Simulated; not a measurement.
**AlIr: the effect of functional**

Crystal: AlIr.

```xyz
2
Lattice="2.9541 0.0000 0.0000 0.0000 2.9541 0.0000 0.0000 0.0000 2.9541" Properties=species:S:1:pos:R:3 pbc="T T T"
Ir    1.4770    1.4770    1.4770
Al    0.0000    0.0000    0.0000
```

The cell comes from a database or a generator and needn't be the stable form of this composition.

The cell isn't the ideal one: volume scaled by 0.96.

Alike in all runs:

* Program: an electronic-structure code
* Task: single point
* Potentials or basis: all-electron LAPW, scalar-relativistic
* Cutoff: 256 eV (chosen from the basis error)
* Basis error allowed: 0.001 eV/atom
* k mesh: 9 × 9 × 9
* Occupations: fermi-dirac, width 0.05 eV
* Spin: no spin polarisation

```csv
functional,pressure (GPa)
LDA,?
PBEsol,9.2
r2SCAN,10.7
```

**Question.** What does the run with functional LDA give?

**Answer.** Pressure 3.9 GPa.

Time and hardware: 3 timed runs behind this (inputs of 2 atoms) needed 8.4 to 12 s of wall time each, on one thread of Intel Xeon at 2.7 GHz. The hosts were shared, and the program was a development build.
